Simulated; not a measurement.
The system is NiO2.

```
CELL_PARAMETERS angstrom
1.40213 0.80952 6.97429
-1.40213 0.80952 6.97429
0.00000 -1.61904 6.97429
ATOMIC_POSITIONS crystal
Ni 0.00000 0.00000 0.00000
O 0.37879 0.37879 0.37879
O 0.62121 0.62121 0.62121
```

The cell comes from a database or a generator and needn't be the stable form of this composition.

Base run:

| Property | Result |
| --- | --- |
| Program | unnamed code |
| Functional | PBE |
| Potentials or basis | built-in PAW |
| Cutoff | 420 eV (not typed: the program's choice for these potentials) |
| k mesh | 9 × 9 × 9 |
| Occupations | fermi-dirac, width 0.05 eV |
| Spin | collinear spin, ferromagnetic start |
| Starting moments | [1.2, 0.0, 0.0] μB |
| Fixed moment | 1.2 μB |

Its results: pressure 5.6 GPa; site moments Ni +0.71; O +0.20 μB; largest force 0.184 eV/Å.

The run is repeated on the same cell with these changes: fixed moment from 1.2 μB to 1.5 μB; moments at the start from [1.2, 0.0, 0.0] to [1.5, 0.0, 0.0]. What comes out?

Pressure 7.0 GPa; site moments Ni +0.87; O +0.26 μB; largest force 0.288 eV/Å.

Caveats: the total moment is fixed, so each spin has its own Fermi level; a cell with one magnetic atom can't hold antiferromagnetic order, which such compounds often take; the thresholds are loose for stress.

Of two timed runs behind this (PBE single point; inputs of 3 atoms), the shorter took 5.5 s of wall time and the longer 7.6 s, on 2 threads of Arm Neoverse V2. Launch command: `dft run input.yaml --threads 2 --pin off --max-ram 5632MiB --backend cpu --events-out ev --progress --plain --runs-dir out`. The hosts were shared, and the program was a development build.
